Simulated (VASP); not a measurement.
Crystal: ScSi.

```
Sc Si
1.0
     1.99696   -4.95349    0.00000
     1.99696    4.95349    0.00000
     0.00000    0.00000    3.66745
Sc Si
2 2
Direct
  0.13921 0.86079 0.25000
  0.86079 0.13921 0.75000
  0.41944 0.58056 0.25000
  0.58056 0.41944 0.75000
```

The cell is a database's computed one.

```yaml
Program: VASP 6.6.1
Task: relaxation of cell and atoms
Functional: PBEsol
Potentials_or_basis: VASP PAW PBE potentials, release 64 (Sc_sv, Si)
Cutoff: 600 eV
k_mesh: 10 × 10 × 10
Occupations: methfessel-paxton, width 0.1 eV
Spin: no spin polarisation
```

At the start: pressure -2.7 GPa; volume 18.14 Å³/atom.

Question: How do energy, volume and symmetry change on relaxing?

Answer: Over 5 steps the energy falls by 4.1 meV/atom and the volume is 17.67 Å³/atom (-2.6 %); space group Cmcm (No. 63, to 0.05 Å).

The path:
| step | energy change (eV) | largest force (eV/Å) | pressure (GPa) | volume (Å³) |
| --- | --- | --- | --- | --- |
| 1 | 0.0000 | 0.0789 | -2.65 | 72.56 |
| 2 | -0.0084 | 0.0909 | 2.04 | 69.45 |
| 3 | -0.0160 | 0.0853 | 0.04 | 70.69 |
| 4 | -0.0165 | 0.0223 | 0.01 | 70.69 |
| 5 | -0.0165 | 0.0100 | 0.01 | 70.69 |

Final structure:
```xyz
4
Lattice="1.9765 -4.9161 0.0000 1.9765 4.9161 0.0000 0.0000 0.0000 3.6374" Properties=species:S:1:pos:R:3 pbc="T T T"
Sc    1.9765    3.5479    0.9094
Sc    1.9765   -3.5479    2.7281
Si    1.9765    0.7993    0.9094
Si    1.9765   -0.7993    2.7281
```

Caveat: the PAW data sets were made with another functional, which shifts forces and pressure a little.

The PBEsol cell relaxation behind this (4 atoms in its input) needed 7.2 min on 2 MPI ranks of Intel Xeon Platinum 8259CL (Skylake/Cascade Lake). Launch command: `mpirun -np 2 vasp_std > vasp.out`. The host was shared with other jobs.
